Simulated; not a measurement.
Crystal: TaSe2.

```
Ta Se
1.0
     1.73590    1.00222    6.73927
    -1.73590    1.00222    6.73927
     0.00000   -2.00445    6.73927
Ta Se
1 2
Direct
  0.99994 0.99994 0.99994
  0.58417 0.58417 0.58417
  0.74889 0.74889 0.74889
```

Measurements of this composition are mostly on another form, of space group No. 194.

```yaml
Program: an electronic-structure code
Task: single point
Functional: PBE
Potentials_or_basis: all-electron LAPW, scalar-relativistic
Cutoff: 293 eV (chosen from the basis error)
Basis_error_allowed: 0.001 eV/atom
k_mesh: 9 × 9 × 9
Occupations: fermi-dirac, width 0.05 eV
Spin: no spin polarisation
```

On this cell: pressure 0.8 GPa; largest force 0.134 eV/Å; band gap on the k mesh none (metal or under the smearing width).

The same run follows on a disturbed copy (atoms moved at random, drawn with an rms of 0.05 Å):

```
Ta Se
1.0
     1.73590    1.00222    6.73927
    -1.73590    1.00222    6.73927
     0.00000   -2.00445    6.73927
Ta Se
1 2
Direct
  0.00905 0.01219 0.98234
  0.57635 0.59049 0.58871
  0.75619 0.75336 0.73490
```

Q: What does the disturbed cell give?

A: The energy (extrapolated to zero smearing) moves by +10.1 meV/atom; pressure 2.1 GPa; largest force 0.690 eV/Å; band gap on the k mesh none (metal or under the smearing width).

Forces on the atoms (eV/Å):
```
Ta  -0.058 -0.547 -0.417
Se   0.115  0.388 -0.227
Se  -0.057  0.159  0.644
```

Stress tensor (GPa, compression positive):
```
 1.86  0.03 -0.63
 0.03  0.77 -0.86
-0.63 -0.86  3.71
```

Run times: of two timed runs behind this (PBE single point; inputs of 3 atoms), the shorter took 45 s of wall time and the longer 2.8 min, on 2 threads of Intel Xeon 6975P-C (Granite Rapids). Launch command: `dft run input.yaml --threads 2 --pin off --max-ram 6144MiB --backend cpu --events-out ev --progress --plain --runs-dir out`. The hosts were shared, and the program was a development build.
